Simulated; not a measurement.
Cs: a run for the field gradients

```yaml
crystal:
  lattice:
    - [5.51925725, 0.0, 0.0]
    - [0.0, 10.0516815, 0.0]
    - [0.0, 0.0, 8.98807487]
  atoms:
    - { symbol: Cs, position: [0.73930103, 0.3947436, 0.75], spin: 0.2 }
    - { symbol: Cs, position: [0.26069897, 0.6052564, 0.25], spin: 0.2 }
    - { symbol: Cs, position: [0.73930103, 0.1052564, 0.25], spin: 0.2 }
    - { symbol: Cs, position: [0.26069897, 0.8947436, 0.75], spin: 0.2 }
kpoints:
  mp_grid: { grid: [5, 3, 3] }
scf:
  occupations: { method: fermi_dirac, width: 0.05 }
hamiltonian:
  xc: pbe
  pseudopotentials: { kind: nc }
output:
  forces: true
  stress: true
  populations: true
  efg:
    quadrupole_moments_barn: { Cs: -0.00343 }
    contact_densities: true
magnetization:
  spin_polarized: true
basis:
  xc_grid: 1
```

```sh
dft run input.yaml --threads 1 --pin off --max-ram 2560MiB --backend cpu --events-out ev --progress --plain --runs-dir out
```

(1) What happens when this input is run?

Answers

(1) The program refused the input. The program says:

```
Error: output.efg without hamiltonian.pseudopotentials.kind: paw|paw_fr|all_electron or hamiltonian.pseudopotentials.kind: all_electron — the all-electron EFG reconstruction needs the PAW one-centre densities; drop the efg request, or set kind: paw (paw_fr under spin-orbit coupling) (under a functional that reads the kinetic-energy density, kind: paw is refused in some combinations and carries risks of its own in the rest: see hamiltonian.xc for the refusals and hamiltonian.pseudopotentials.kind for the risks, both in the input reference; kind: paw is refused beside gw.static_remainder)
```

Against a sound input the change was `hamiltonian.pseudopotentials`: {kind: paw} → {kind: nc}; `magnetization`: not typed → {spin_polarized: true}; `basis.xc_grid`: not typed → 1. The message points to `hamiltonian.pseudopotentials`.

With the sound settings the run converges and gives V_zz (10²¹ V/m²) Cs -0.081 (η 0.30). The run finds no gap above 0.1 eV (a metal, or nearly one), so the gradients can move by 10 % or more with the k-mesh. Without spin–orbit coupling (the program notes it for Cs) the gradients can shift by some per cent, and by up to a factor of two, as the program warns.
